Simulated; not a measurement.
Runs of the program on AlIr. It takes space group Pm-3m (No. 221, cubic). Conventional cell: a = 2.995 Å, b = 2.995 Å, c = 2.995 Å, α = 90.00°, β = 90.00°, γ = 90.00°. Ir (site symmetry m-3m) is surrounded by 8 Al at 2.59 Å. Al (site symmetry m-3m) is surrounded by 8 Ir at 2.59 Å. The cell comes from a database or a generator and needn't be the stable form of this composition.

```csv
task,level,spin,cell,k mesh,cutoff (eV),q mesh,points for each segment of the path,gap on the mesh (eV),pressure (GPa),V0 of scaled cells (Å³/atom),relaxed volume (Å³/atom),B0 (GPa)
relaxation of cell and atoms,BLYP+D3(BJ),off,relaxed,9 × 9 × 9,420,-,-,none,0.0,-,13.21,-
phonons,LDA,off,as given,8 × 8 × 8,420,2 × 2 × 2,8,none,-,-,-,-
equation of state,PBEsol,"SOC, no magnetisation",as given,9 × 9 × 9,420,-,-,-,-,13.35,-,(a)
equation of state,RPBE,off,as given,9 × 9 × 9,420,-,-,-,-,(b),-,219
relaxation of cell and atoms,r2SCAN+rVV10,off,relaxed,9 × 9 × 9,500,-,-,none,0.0,-,(c),-
band structure,LDA,off,as given,9 × 9 × 9,420,-,14,none,-6.4,-,-,-
band structure,PBEsol,off,as given,9 × 9 × 9,420,-,14,none,-1.5,-,-,-
```

Alike in all rows: potentials or basis built-in PAW; smearing fermi-dirac 0.05 eV.

**Question.** Fill in the values left out.

**Answer.** (a) 244; (b) 13.92; (c) 13.31.

Caveats: the PAW data sets come from PBE, with cores solved anew for the run's functional, which leaves a small shift of forces and pressure (some runs); the plane-wave basis is chosen anew once the cell has moved, so the energies of steps on either side of that aren't comparable (some runs); pairwise dispersion overbinds metals, which lowers pressure and volume (some runs); spin-orbit coupling is left out, which moves the levels of the heavy elements (some runs); the potentials were made for another functional, which shifts forces and pressure (some runs).

A k mesh can miss the band edges, and rows without SOC leave out spin-orbit coupling on Ir.

A gap of «none» marks a metal or a gap under the smearing width.

Runs at the PBE level aren't shown here.

Time and hardware: 7 timed runs behind this took 1.1 to 19 s of wall time each (median 5.3 s), on 2 threads of Intel Xeon at 2.7 GHz. For example: PBEsol band structure (2 atoms), 1.1 s; LDA band structure (2 atoms), 1.9 s; BLYP+D3(BJ) cell relaxation (2 atoms), 3.4 s; RPBE equation of state (2 atoms), 5.3 s; LDA phonon run, 19 s; PBEsol equation of state with spin-orbit coupling (2 atoms), 19 s. This isn't a like-for-like benchmark. The hosts were shared, and the program was a development build.
